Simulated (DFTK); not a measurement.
# TaRu (Pm-3m) in DFTK: equation of state

How stiff is TaRu in PBEsol, and what volume does it want? The cell is scaled to several volumes.

All numbers are computed with DFTK 0.8.2; they aren't measurements. Logs are shortened: lines on timing, memory, paths and dates and some standing lists are left out, and cuts for length are marked.

## (1) Starting point

Symmetry: Pm-3m, No. 221, cubic system. The conventional cell has a = 3.187 Å, b = 3.187 Å, c = 3.187 Å, α = 90.00°, β = 90.00°, γ = 90.00°. Ta (site symmetry m-3m) is surrounded by 8 Ru at 2.76 Å. Ru (site symmetry m-3m) has 8 Ta at 2.76 Å as nearest neighbours.

## (2) Equation of state, PBEsol

run.jl

```julia
using DFTK
using PseudoPotentialData
using Unitful, UnitfulAtomic
using LinearAlgebra, Printf
include("save.jl")
disable_threading()

# lattice vectors are the columns
lattice = austrip(1u"Å") * [         3.187            0.0            0.0;
                      0.0          3.187            0.0;
                      0.0            0.0          3.187]
symbols   = [:Ta, :Ru]
positions = [[0.5, 0.5, 0.5],
             [0.0, 0.0, 0.0]]
pseudopotentials = PseudoFamily("dojo.nc.sr.pbesol.v0_4_1.standard.upf")
elements = Dict(s => ElementPsp(s, pseudopotentials) for s in unique(symbols))
atoms    = [elements[s] for s in symbols]

build_model(lattice, positions; symmetries=true) =
    model_DFT(lattice, atoms, positions;
              functionals=PBEsol(),
              temperature=austrip(0.05u"eV"),
              smearing=Smearing.FermiDirac(),
              symmetries)
Ecut  = 42.0  # hartree
kgrid = [8, 8, 8]
tol   = 1e-6
to_GPa = ustrip(uconvert(u"GPa", 1u"hartree/bohr^3"))

results["points"] = []
for scale in [0.94, 0.96, 0.98, 1.0, 1.02, 1.04, 1.06]
    println("\n=== scale = ", scale)
    model = build_model(cbrt(scale) * lattice, positions)
    basis = PlaneWaveBasis(model; Ecut, kgrid)
    t0 = time()
    scfres = self_consistent_field(basis;
                                   tol,
                                   nbandsalg=AdaptiveBands(model; n_bands_converge=19))
    seconds = time() - t0
    @printf "SCF: %d iterations, %.1f s\n" scfres.n_iter seconds
    forces = compute_forces_cart(scfres)
    stress = compute_stresses_cart(scfres)
    @printf "V = %.5f Å^3  F = %.8f Ha  max force = %.5f eV/Å  p = %.4f GPa\n" ustrip(auconvert(u"Å^3", model.unit_cell_volume)) scfres.energies.total ustrip(auconvert(u"eV/Å", maximum(norm, forces))) (-tr(stress) / 3 * to_GPa)
    push!(results["points"], save_scf!(scfres; forces, stress, d=Dict{String,Any}("seconds" => seconds, "n_matvec" => get(scfres, :n_matvec, 0))))
end

# third-order Birch-Murnaghan fit in x = V^(-2/3)
V = [0.94, 0.96, 0.98, 1.0, 1.02, 1.04, 1.06] * abs(det(lattice))
E = [p["total"] for p in results["points"]]
x = V .^ (-2 / 3)
c = [x .^ 0 x x .^ 2 x .^ 3] \ E
Δ = c[3]^2 - 3c[2] * c[4]
if Δ > 0
    x0 = (-c[3] + sqrt(Δ)) / 3c[4]
    B0 = 4 / 9 * x0^(7 / 2) * (2c[3] + 6c[4] * x0)
    @printf "V0 = %.4f Å^3  B0 = %.2f GPa\n" ustrip(auconvert(u"Å^3", x0^(-3 / 2))) B0 * to_GPa
end
```

Potentials or basis: dojo.nc.sr.pbesol.v0_4_1.standard.upf (PBEsol).

Launch:

```console
$ julia --threads=1 run.jl  # save.jl only writes the numbers to a file and isn't shown; printed stress counts tension as positive; times include loading and compiling
```

Standard output:

```text
=== scale = 0.94
n     Energy            log10(ΔE)   log10(Δρ)   Diag   Δtime
---   ---------------   ---------   ---------   ----   ------
  1   -165.9016445395                   -0.48    5.8    10.8s
  2   -166.1179315276       -0.66       -1.02    2.0    5.82s
  3   -166.1241111891       -2.21       -1.47    2.4    5.64s
  4   -166.1248361551       -3.14       -2.04    1.9    4.75s
  5   -166.1248974971       -4.21       -2.72    1.8    4.94s
  6   -166.1249048150       -5.14       -3.35    2.1    5.40s
  7   -166.1249052114       -6.40       -4.08    2.4    5.84s
  8   -166.1249052188       -8.13       -4.72    2.5    6.30s
  9   -166.1249052192       -9.38       -5.35    2.2    5.26s
 10   -166.1249052192      -10.41       -5.77    2.5    5.45s
[... 55 further cycles ...]
  2   -166.1079034963       -0.66       -1.02    2.0    5.10s
  3   -166.1150985276       -2.14       -1.40    2.3    5.44s
  4   -166.1161986099       -2.96       -1.97    2.0    4.85s
  5   -166.1162397540       -4.39       -2.65    1.3    4.29s
  6   -166.1162467928       -5.15       -3.25    2.8    5.35s
  7   -166.1162469628       -6.77       -3.92    2.0    4.80s
  8   -166.1162469733       -7.98       -4.44    2.5    5.48s
  9   -166.1162469745       -8.93       -5.28    2.0    4.89s
 10   -166.1162469746      -10.21       -5.97    3.0    6.55s
 11   -166.1162469746      -11.99       -6.32    2.2    5.22s
SCF: 11 iterations, 64.1 s
V = 34.31248 Å^3  F = -166.11624697 Ha  max force = 0.00000 eV/Å  p = -21.9612 GPa
V0 = 31.0288 Å^3  B0 = 271.33 GPa
```

Run time: 14 min. Hardware: 1 thread of Intel Xeon at 2.70GHz, shared host; peak memory 1.9 GiB.

What came out:

| Quantity | Value |
| --- | --- |
| Equilibrium volume | 15.51 Å³/atom |
| Bulk modulus | 271 GPa |
| Pressure derivative of the bulk modulus | 4.4 |

Energy against volume, from the lowest point:
| volume (Å³/atom) | energy (meV/atom) |
| --- | --- |
| 15.214 | 5.07 |
| 15.538 | 0.00 |
| 15.861 | 6.29 |
| 16.185 | 22.73 |
| 16.509 | 48.27 |
| 16.833 | 81.93 |
| 17.156 | 122.87 |

Spin-orbit coupling is left out, which matters for the levels of Ta.

## (3) Single point, PBEsol, 15.21 Å³/atom (volume scaled by 0.94)

run.jl is that of step 2.

Potentials or basis: dojo.nc.sr.pbesol.v0_4_1.standard.upf (PBEsol).

Launch:

```console
$ julia --threads=1 run.jl  # one pass of the loop, scale = 0.94; save.jl only writes the numbers to a file and isn't shown; printed stress counts tension as positive; times include loading and compiling
```

Run time: 66 s. Hardware: 1 thread of Intel Xeon at 2.70GHz, shared host.

The run converged. Its results:

* Free energy: -4520.4890 eV
* Pressure: 5.5 GPa
* Band gap on the k mesh: none (metal or under the smearing width)

## (4) Single point, PBEsol, 15.54 Å³/atom (volume scaled by 0.96)

run.jl is that of step 3.

Launch:

```console
$ julia --threads=1 run.jl  # one pass of the loop, scale = 0.96; save.jl only writes the numbers to a file and isn't shown; printed stress counts tension as positive; times include loading and compiling
```

Run time: 65 s. Hardware: 1 thread of Intel Xeon at 2.70GHz, shared host.

It converged, with:

* Free energy: -4520.4991 eV
* Pressure: -0.4 GPa
* Band gap on the k mesh: none (metal or under the smearing width)

## (5) Single point, PBEsol, 15.86 Å³/atom (volume scaled by 0.98)

run.jl is that of step 4.

Launch:

```console
$ julia --threads=1 run.jl  # one pass of the loop, scale = 0.98; save.jl only writes the numbers to a file and isn't shown; printed stress counts tension as positive; times include loading and compiling
```

It took 62 s on 1 thread of Intel Xeon at 2.70GHz, shared host.

Results (log left out):

```yaml
Free_energy: -4520.4865 eV
Pressure: -5.8 GPa
Band_gap_on_the_k_mesh: none (metal or under the smearing width)
```

## (6) Single point, PBEsol, 16.19 Å³/atom

run.jl is that of step 5.

Potentials or basis: dojo.nc.sr.pbesol.v0_4_1.standard.upf (PBEsol).

Launch:

```console
$ julia --threads=1 run.jl  # one pass of the loop, scale = 1.0; save.jl only writes the numbers to a file and isn't shown; printed stress counts tension as positive; times include loading and compiling
```

Run time: 64 s. Hardware: 1 thread of Intel Xeon at 2.70GHz, shared host.

Results (log left out):

| Item | Value |
| --- | --- |
| Free energy | -4520.4536 eV |
| Pressure | -10.5 GPa |
| Band gap on the k mesh | none (metal or under the smearing width) |

## (7) Single point, PBEsol, 16.51 Å³/atom (volume scaled by 1.02)

run.jl is that of step 6.

Launch:

```console
$ julia --threads=1 run.jl  # one pass of the loop, scale = 1.02; save.jl only writes the numbers to a file and isn't shown; printed stress counts tension as positive; times include loading and compiling
```

It took 58 s on 1 thread of Intel Xeon at 2.70GHz, shared host.

It converged, with:

* Free energy: -4520.4026 eV
* Pressure: -14.8 GPa
* Band gap on the k mesh: none (metal or under the smearing width)

## (8) Single point, PBEsol, 16.83 Å³/atom (volume scaled by 1.04)

run.jl is that of step 7.

Launch:

```console
$ julia --threads=1 run.jl  # one pass of the loop, scale = 1.04; save.jl only writes the numbers to a file and isn't shown; printed stress counts tension as positive; times include loading and compiling
```

It took 57 s on 1 thread of Intel Xeon at 2.70GHz, shared host.

Results (log left out):

```yaml
Free_energy: -4520.3352 eV
Pressure: -18.6 GPa
Band_gap_on_the_k_mesh: none (metal or under the smearing width)
```

## (9) Single point, PBEsol, 17.16 Å³/atom (volume scaled by 1.06)

run.jl is that of step 8.

Potentials or basis: dojo.nc.sr.pbesol.v0_4_1.standard.upf (PBEsol).

Launch:

```console
$ julia --threads=1 run.jl  # one pass of the loop, scale = 1.06; save.jl only writes the numbers to a file and isn't shown; printed stress counts tension as positive; times include loading and compiling
```

Wall time 64 s (1 thread of Intel Xeon at 2.70GHz, shared host).

Results (log left out):

```yaml
Free_energy: -4520.2534 eV
Pressure: -22.0 GPa
Band_gap_on_the_k_mesh: none (metal or under the smearing width)
```
